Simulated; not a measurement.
An input for Ta2C

```yaml
crystal:
  lattice:
    - [3.1059007354, 0.0, 0.0]
    - [-1.5529503677, 2.6897889385, 0.0]
    - [0.0, 0.0, 4.9464]
  atoms:
    - { symbol: Ta, position: [0.3333333333, 0.6666666667, 0.2533064467] }
    - { symbol: Ta, position: [0.6666666667, 0.3333333333, 0.7466935533] }
    - { symbol: C, position: [0.0, 0.0, 0.0] }
kpoints:
  mp_grid: { grid: [10, 10, 6], kspacing: 0.3 }
scf:
  occupations: { method: fermi_dirac, width: 0.05 }
  max_iter: 50
hamiltonian:
  xc: pbe
  pseudopotentials: { kind: paw, frozen_core: stored }
output:
  forces: true
  stress: true
  populations: true
  efg: { quadrupole_moments_barn: { Ta: 3.17 } }
```

```sh
dft run input.yaml --threads 1 --pin off --max-ram 3072MiB --backend cpu --events-out ev --progress --plain --runs-dir out
```

Task: What happens when this input is run?

Result: The input was rejected before any iteration. The input holds both a mesh and a spacing. The program says:

```
Error: invalid value for `kpoints.mp_grid.kspacing`: mutually exclusive with `grid` — set one or the other
```

Against a sound input the change was `kpoints.mp_grid.kspacing`: not typed → 0.3; `scf.max_iter`: not typed → 50.

With the sound settings the run converges and gives V_zz (10²¹ V/m²) Ta -7.55 (η 0.00), and under 0.004 at the other sites. These hold for the positions as typed, which a relaxation reached. The run finds no gap above 0.1 eV (a metal, or nearly one), so the gradients can move by 10 % or more with the k-mesh. Without spin–orbit coupling the gradients at and beside Ta can be off by some per cent, at some sites by more.
